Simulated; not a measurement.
## Strain response of BaSr

These are results of DFT PBE, scalar-relativistic, plane waves, PAW, not measurements. (420 eV cutoff, 8×6×6 k-mesh, Gaussian smearing of 0.10 eV, no spin polarisation)

Reference structure (relaxed):

```
CELL_PARAMETERS angstrom
4.95168 0.00000 0.00000
0.00000 6.87599 0.00000
0.00000 0.00000 6.85415
ATOMIC_POSITIONS crystal
Ba 0.00000 0.00000 0.00000
Ba 0.50000 0.50000 0.00000
Sr 0.50000 0.00000 0.50000
Sr 0.00000 0.50000 0.50000
```

Deformation: uniaxial strain along c, with the lengths of a and b and the atoms relaxed and the angles held, all within the symmetry that the strain leaves. Energies are extrapolated to zero smearing.

```csv
strain (%),ΔE (meV/atom),a (Å),b (Å),c (Å)
-3.0,2.7,5.117,6.800,6.649
-2.0,1.4,5.049,6.830,6.717
-1.0,0.5,4.988,6.859,6.786
+0.0,0.0,4.952,6.876,6.854
+1.0,0.0,4.892,6.912,6.923
+2.0,0.5,4.848,6.936,6.991
```

Problem. What stiffness (1/V) d²E/dε² at zero strain does a cubic fit over all points give?

Solution. A cubic fit gives (1/V) d²E/dε² = 13 GPa at zero strain (Young's modulus along this axis, angles held).

Problem. How does the free axis a answer a small strain?

Solution. Between the innermost points its strain is -0.97 times the applied one.

Wall-clock times with 4 atoms in the input, where recorded: PBE single point, 21 s; PBE cell relaxation (5 runs), 94 s to 2.5 min each. They ran on one thread (processor not recorded). The times give a sense of scale, and aren't a controlled comparison. The program was a development build.
